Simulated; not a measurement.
**Ti6Ge5: pressure against volume**

Reference cell: a refined structure from the COD, ions relaxed with PBE at fixed cell.

Space group Ibam (No. 72); a = 7.9540, b = 16.9150, c = 5.2330 Å.

| site | Wyckoff | site symmetry | x | y | z |
| --- | --- | --- | --- | --- | --- |
| Ti1 | 8j | ..m | 0.1126 | 0.1417 | 0.0000 |
| Ti5 | 8j | ..m | 0.2423 | 0.4369 | 0.0000 |
| Ti9 | 8g | .2. | 0.5000 | 0.8085 | 0.2500 |
| Ge13 | 8j | ..m | 0.2992 | 0.2889 | 0.0000 |
| Ge17 | 8j | ..m | 0.4025 | 0.0679 | 0.0000 |
| Ge21 | 4a | 222 | 0.0000 | 0.0000 | 0.7500 |

One atom of each set is listed; the run and its k-mesh use a cell of 22 atoms with edges of 9.71, 9.71, 9.71 Å.

Level of theory: DFT, PBE, plane waves and PAW, scalar-relativistic, 420 eV cutoff, Γ-centred 8×8×8 k-points, Fermi–Dirac smearing 0.05 eV.

The cell is scaled uniformly, and the ions relax again at each size.

| V/V₀ | pressure (GPa) |
| --- | --- |
| 0.94 | 10.2 |
| 0.96 | 6.7 |
| 0.98 | 3.6 |
| 1.00 | ? |
| 1.02 | -1.7 |
| 1.04 | -3.9 |
| 1.06 | -6.0 |

(1) Estimate the row at V/V₀ = 1.00, the equilibrium volume and the bulk modulus.

## Answers

(1) pressure (GPa): 0.8. Worked: a parabola in ln(V/V₀) through the other 6 rows gives 0.8 GPa there. It crosses zero pressure at V/V₀ = 1.006, the equilibrium volume of this functional, where the bulk modulus is B = −dP/d ln V = 130 GPa. The shape of the cell is held, so in this non-cubic crystal both values are those of uniform scaling, and B is an upper bound to the hydrostatic one.

Time and hardware: 7 timed runs behind this (inputs of 22 atoms) took 3.4 to 6.7 min of wall time each (median 4.9 min), on 4 threads of Arm Neoverse V1 or Arm Neoverse V2. Launch command: `dft run input.yaml --threads 4 --pin off --max-ram 8192MiB --backend cpu --events-out ev --progress --plain --runs-dir out`. The hosts were shared, and the program was a development build.
